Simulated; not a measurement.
WO3:

```
W O
1.0
     7.29800    0.00000    0.00000
    -3.64900    6.32025    0.00000
     0.00000    0.00000    3.89900
W O
3 9
Direct
  0.00000 0.50000 0.00000
  0.50000 0.50000 0.00000
  0.50000 0.00000 0.00000
  0.42400 0.21200 0.00000
  0.21200 0.78800 0.00000
  0.78800 0.57600 0.00000
  0.57600 0.78800 0.00000
  0.78800 0.21200 0.00000
  0.21200 0.42400 0.00000
  0.00000 0.50000 0.50000
  0.50000 0.50000 0.50000
  0.50000 0.00000 0.50000
```

* Program: an electronic-structure code
* Task: relaxation of cell and atoms
* Functional: PBEsol
* Potentials or basis: built-in PAW
* Cutoff: 420 eV (not typed: the program's choice for these potentials)
* k mesh: 3 × 3 × 5
* Occupations: fermi-dirac, width 0.05 eV
* Spin: no spin polarisation

At the start: volume 14.99 Å³/atom.

How do energy, volume and symmetry change on relaxing?

It ends after 7 steps and the volume is 14.97 Å³/atom (-0.1 %); space group P6/mmm (No. 191, to 0.05 Å).

Step by step:
```csv
step,energy change (eV),largest force (eV/Å),volume (Å³)
1,0.0000,0.1329,179.84
2,-0.2718,0.0534,179.55
3,-0.2722,0.0039,179.67
4,-0.2724,0.0001,179.63
5,-0.2757,0.0001,179.63
6,-0.2756,0.0002,179.68
7,-0.2756,0.0002,179.68
```

Final structure:
```yaml
crystal:
  lattice:
    - [7.38944, 0.00000, 0.00000]
    - [-3.69472, 6.39944, 0.00000]
    - [0.00000, 0.00000, 3.79958]
  atoms:
    - { symbol: W, position: [0.00000, 0.50000, 0.00000] }
    - { symbol: W, position: [0.50000, 0.50000, 0.00000] }
    - { symbol: W, position: [0.50000, 0.00000, 0.00000] }
    - { symbol: O, position: [0.42914, 0.21457, 0.00000] }
    - { symbol: O, position: [0.21457, 0.78543, 0.00000] }
    - { symbol: O, position: [0.78543, 0.57086, 0.00000] }
    - { symbol: O, position: [0.57086, 0.78543, 0.00000] }
    - { symbol: O, position: [0.78543, 0.21457, 0.00000] }
    - { symbol: O, position: [0.21457, 0.42914, 0.00000] }
    - { symbol: O, position: [0.00000, 0.50000, 0.50000] }
    - { symbol: O, position: [0.50000, 0.50000, 0.50000] }
    - { symbol: O, position: [0.50000, 0.00000, 0.50000] }
```

Caveat: the plane-wave basis is chosen anew once the cell has moved, so the energies of steps on either side of that aren't comparable; the pressure holds a Pulay correction of +0.6 GPa for the finite cutoff; the PAW data sets come from PBE, with cores solved anew for the run's functional, which leaves a small shift of forces and pressure.

A run of the PBEsol cell relaxation behind this (12 atoms in its input) needed 16 s of wall time on 4 threads of Arm Neoverse V1, with a peak memory of 0.58 GiB. Command: `dft run input.yaml --threads 4 --pin off --max-ram 11264MiB --backend cpu --events-out ev --progress --plain --runs-dir out`. The host was shared, so the time is rough. The program was a development build.
